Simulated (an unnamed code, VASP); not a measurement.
# Two plane-wave programs on BaO2

The input INCAR:

```
  PREC = Accurate
  ENCUT = 520
  EDIFF = 1E-7
  ISMEAR = -1
  SIGMA = 0.05
  LREAL = F
  LASPH = T
  NELM = 100
  ALGO = Normal
  ISIF = 2
  LWAVE = F
  LCHARG = F
  GGA = PE
  NBANDS = 18
```

Contents of KPOINTS:

```
Automatic mesh
0
Gamma
  10 10 10
```

The input POSCAR:

```
BaO2
1.0
   -1.9133884463      1.9133884463      3.4117463495
    1.9133884463     -1.9133884463      3.4117463495
    1.9133884463      1.9133884463     -3.4117463495
Ba O
1 2
Direct
    0.0000000000      0.0000000000      0.0000000000
    0.6093000000      0.6093000000      0.0000000000
    0.3907000000      0.3907000000      0.0000000000
```

input.yaml

```yaml
crystal:
  lattice:
    - [-1.9133884463, 1.9133884463, 3.4117463495]
    - [1.9133884463, -1.9133884463, 3.4117463495]
    - [1.9133884463, 1.9133884463, -3.4117463495]
  atoms:
    - { symbol: Ba, position: [0.0, 0.0, 0.0] }
    - { symbol: O, position: [0.6093, 0.6093, 0.0] }
    - { symbol: O, position: [0.3907, 0.3907, 0.0] }
hamiltonian:
  xc: pbe
  pseudopotentials: { kind: paw }
kpoints:
  mp_grid: { grid: [10, 10, 10] }
scf:
  occupations: { method: fermi_dirac, width: 0.05 }
output:
  forces: true
  stress: true
  eigenvalues: true
```

Change from the starting cell: volume scaled by 1.02.

Alike in both runs: task single point; functional PBE; k mesh 10 × 10 × 10; occupations fermi-dirac, width 0.05 eV; no spin polarisation.

|  | VASP | unnamed code |
| --- | --- | --- |
| version | VASP 6.6.1 | unnamed code |
| potentials or method | VASP PAW PBE potentials, release 64 (Ba_sv, O) | unnamed-code PAW |
| plane-wave cutoff (eV) | 520 | 420 |
| valence electrons in the cell | 22 | 22 |

The unnamed code gave:

```
gap on the k mesh at the Fermi level (eV)       : 2.29
least direct gap on the mesh (eV)               : 2.29
pressure (GPa)                                  : 1.2
largest component of the traceless stress (GPa) : 0.40
rms of the force components (eV/Å)              : 0.046
```

What did VASP give for the same quantities?

gap on the k mesh at the Fermi level (eV): 2.19; least direct gap on the mesh (eV): 2.19; pressure (GPa): 3.2; largest component of the traceless stress (GPa): 0.96; rms of the force components (eV/Å): 0.049.

Atom by atom the forces differ by 0.095 eV/Å (rms over components).

Caveats: spin-orbit coupling is left out, which moves the levels of the heavy elements; the pressure holds a Pulay correction of +0.5 GPa for the finite cutoff (unnamed code). A k mesh can miss the band edges.

Cost of the runs:

- unnamed code: 2.5 s of wall time on 2 threads of an Arm Neoverse V1, started by `dft run input.yaml --threads 2 --pin off --max-ram 5120MiB --backend cpu --events-out ev --progress --plain --runs-dir out`.

Each time is that of a single run on a shared host, so it is rough. A run may also have computed things that aren't shown. The unnamed code was a development build.
